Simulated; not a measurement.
Runs of the program on SrO. Symmetry: Fm-3m, No. 225, cubic system. Conventional cell: a = 5.133 Å, b = 5.133 Å, c = 5.133 Å, α = 90.00°, β = 90.00°, γ = 90.00°. Around Sr (site symmetry m-3m) lie 6 O at 2.57 Å. Around O (site symmetry m-3m) lie 6 Sr at 2.57 Å.

```csv
task,level,potentials or basis,k mesh,cutoff (eV),basis error allowed,gap on the mesh (eV),pressure (GPa),V0 of scaled cells (Å³/atom),B0 (GPa)
single point,PBE,all-electron PAW datasets made for the crystal,6 × 6 × 6,300,-,(b),(a),-,-
band structure,r2SCAN,"all-electron LAPW, scalar-relativistic",9 × 9 × 9,217,0.001 eV/atom,3.85,1.5,-,-
equation of state,PBEsol,"all-electron LAPW, scalar-relativistic",9 × 9 × 9,-,0.001 eV/atom,-,-,16.80,94
equation of state,r2SCAN,"all-electron LAPW, scalar-relativistic",9 × 9 × 9,-,0.001 eV/atom,-,-,17.17,93
```

Alike in all rows: no spin polarisation; cell as given; smearing fermi-dirac 0.05 eV.

Problem. Estimate the missing entries.

Solution. (a) 3.3; (b) 3.31.

A k mesh can miss the band edges, and the runs leave out spin-orbit coupling on Sr.

The runs don't all hold the same shells in valence.

Wall time of the runs with 2 atoms in the input: PBE single point, 2.3 s; r2SCAN band structure, 9.2 s; PBEsol equation of state, 37 s; r2SCAN equation of state, 51 s. They ran on one thread of AMD EPYC 7R13 (Zen 3). The times give a sense of scale, and aren't a controlled comparison. The hosts were shared, so the times are rough. The program was a development build.
